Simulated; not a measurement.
## MoPt: the effect of functional

MoPt:

```
Pt Mo
1.0
     2.84016    0.00000    0.00000
    -1.42008    2.45965    0.00000
     0.00000    0.00000    4.55707
Pt Mo
1 1
Cartesian
  0.0000 1.6398 2.2785
  1.4201 0.8199 0.0000
```

The cell comes from a database or a generator and needn't be the stable form of this composition.

The cell isn't the ideal one: volume scaled by 1.02.

Alike in all runs:

```yaml
Program: an electronic-structure code
Task: single point
Potentials_or_basis: built-in PAW
k_mesh: 11 × 11 × 6
Occupations: fermi-dirac, width 0.05 eV
Spin: no spin polarisation
```

```csv
functional,cutoff,pressure (GPa)
LDA,420 eV (not typed: the program's choice for these potentials),-20.1
PBEsol,420 eV (not typed: the program's choice for these potentials),-15.4
r2SCAN,500 eV (not typed: the program's choice for these potentials),?
```

Task: What does the run with functional r2SCAN give?

Result: Pressure -11.3 GPa.

Caveats: the PAW data sets come from PBE, with cores solved anew for the run's functional, which leaves a small shift of forces and pressure.

Wall times with 2 atoms in the input: LDA single point, 2.4 s; PBEsol single point, 2.5 s; r2SCAN single point, 6 s. They ran on 2 threads of Intel Xeon at 2.7 GHz. This isn't a like-for-like benchmark. The hosts were shared with other jobs. The program was a development build.
